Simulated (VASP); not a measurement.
Input of a VASP 6.6.1 run:

File INCAR:

```
PREC     = Accurate       # precision mode
ENCUT    = 520            # plane-wave cutoff, eV
EDIFF    = 1E-6           # SCF threshold, eV
ISMEAR   = 0              # smearing method
SIGMA    = 0.05           # smearing width, eV
LREAL    = False          # projectors in reciprocal space
LASPH    = True           # aspherical terms in the spheres
NELM     = 100            # most SCF steps
ALGO     = Fast           # electronic algorithm
ISIF     = 2              # what is computed and relaxed
LWAVE    = False          # write WAVECAR
LCHARG   = True           # write CHGCAR
GGA      = PE             # functional
IVDW     = 12             # dispersion correction
LELF     = True           # ELF
LVHAR    = True         
NBANDS   = 21             # bands
```

KPOINTS

```
Automatic mesh
0
Gamma
  9 9 6
```

The input POSCAR:

```
CdH2O2
1.0
    3.6473581884      0.0000000000      0.0000000000
   -1.8236790942      2.9303647384      0.0000000000
    0.0000000000      0.0000000000      4.6429792900
Cd H O
1 2 2
Direct
    0.0000000000      0.0000000000      0.0000000000
    0.6666666667      0.3333333333      0.5509607200
    0.3333333333      0.6666666667      0.4490392800
    0.6666666667      0.3333333333      0.7593720000
    0.3333333333      0.6666666667      0.2406280000
```

Potentials or basis: VASP PAW PBE potentials, release 64 (Cd, H, O).

Run with:

```bash
$ cat potpaw_PBE.64/Cd/POTCAR potpaw_PBE.64/H/POTCAR potpaw_PBE.64/O/POTCAR > POTCAR
$ mpirun -np 1 vasp_std > vasp.out
```

Q: Predict the pressure.

A: 2.5 GPa.

Q: What does it give for the largest force?

A: 0.379 eV/Å.

Q: Predict the band gap on the k mesh.

A: 1.70 eV, indirect (least direct gap 2.03 eV).

Q: What does it give for the dispersion energy per atom?

A: -0.131 eV.

Forces in eV/Å, atoms in the order of the input:
```
Cd   0.000  0.000  0.000
H    0.000  0.075 -0.371
H    0.000 -0.075  0.371
O    0.000 -0.205  0.244
O    0.000  0.205 -0.244
```

Caveat: an odd mesh through Γ misses points on the zone boundary, where band edges often lie.

Run time: the PBE+D3(BJ) single point behind this (5 atoms in its input) took 84 s of wall time on one MPI rank of AMD EPYC 9R45 (Zen 5). The host was shared with other jobs, which can slow a run.
